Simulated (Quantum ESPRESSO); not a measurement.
Wanted: the native input for a Quantum ESPRESSO 7.5 run.

```
Task                : single point
Functional          : PBE
Potentials or basis : SSSP 1.3 efficiency PBE
Cutoff              : 816 eV
Density cutoff      : 5987 eV
k mesh              : 10 × 10 × 6
Occupations         : fermi-dirac, width 0.05 eV
Spin                : no spin polarisation
Mixing beta         : 0.5
Most SCF iterations : 120
SCF threshold       : 6e-10 Ry
```

The system is Mo2C.

```
Mo C
1.0
     3.05605    0.00000    0.00000
    -1.52802    2.64662    0.00000
     0.00000    0.00000    4.63896
Mo C
2 1
Cartesian
  -0.3901 1.6525 0.9468
  1.4970 0.2475 3.8336
  0.4211 0.7467 2.1780
```

The cell comes from a database or a generator and needn't be the stable form of this composition.

The input as run:

pw.in

```
&CONTROL
  calculation = 'scf'
  prefix = 'pwscf'
  outdir = './tmp'
  pseudo_dir = './pseudo'
  tprnfor = .true.
  tstress = .true.
  disk_io = 'low'
/
&SYSTEM
  ibrav = 0
  nat = 3
  ntyp = 2
  ecutwfc = 60
  ecutrho = 440
  nbnd = 24
  occupations = 'smearing'
  smearing = 'fd'
  degauss = 0.00367493
/
&ELECTRONS
  conv_thr = 6d-10
  electron_maxstep = 120
  mixing_beta = 0.5
/
ATOMIC_SPECIES
Mo    95.9500 Mo_ONCV_PBE-1.0.oncvpsp.upf
C     12.0110 C.pbe-n-kjpaw_psl.1.0.0.UPF
CELL_PARAMETERS angstrom
   3.0560497000    0.0000000000    0.0000000000
  -1.5280248500    2.6466166800    0.0000000000
   0.0000000000    0.0000000000    4.6389568500
ATOMIC_POSITIONS crystal
Mo     0.1845311700    0.6243763300    0.2041004400
Mo     0.5366080500    0.0935011500    0.8263886400
C      0.2788607800    0.2821225200    0.4695109200
K_POINTS automatic
10 10 6 0 0 0
```

pp_density.in

```
&INPUTPP
  prefix = 'pwscf'
  outdir = './tmp'
  filplot = 'density.dat'
  plot_num = 0
/
&PLOT
  nfile = 1
  filepp(1) = 'density.dat'
  iflag = 3
  output_format = 6
  fileout = 'density.cube'
/
```

pp_potential.in

```
&INPUTPP
  prefix = 'pwscf'
  outdir = './tmp'
  filplot = 'potential.dat'
  plot_num = 11
/
&PLOT
  nfile = 1
  filepp(1) = 'potential.dat'
  iflag = 3
  output_format = 6
  fileout = 'potential.cube'
/
```

Potentials or basis: SSSP 1.3 efficiency PBE.

Command:

```bash
$ OMP_NUM_THREADS=1 pw.x -in pw.in > pw.out
$ OMP_NUM_THREADS=1 pp.x -in pp_density.in > pp_density.out
$ OMP_NUM_THREADS=1 pp.x -in pp_potential.in > pp_potential.out
```

It gave:

```yaml
Pressure: 41.7 GPa
Largest_force: 7.936 eV/Å
Band_gap_on_the_k_mesh: none (metal or under the smearing width)
```

Caveat: the pressure on the cell as given is tens of GPa; forces of over 1 eV/Å show positions far from the minimum, so gaps and moduli don't describe the material at rest.

Run time: 110 s on 1 thread of Intel(R) Xeon(R) 6975P-C (Granite Rapids), on a shared host, peak memory 0.29 GiB.
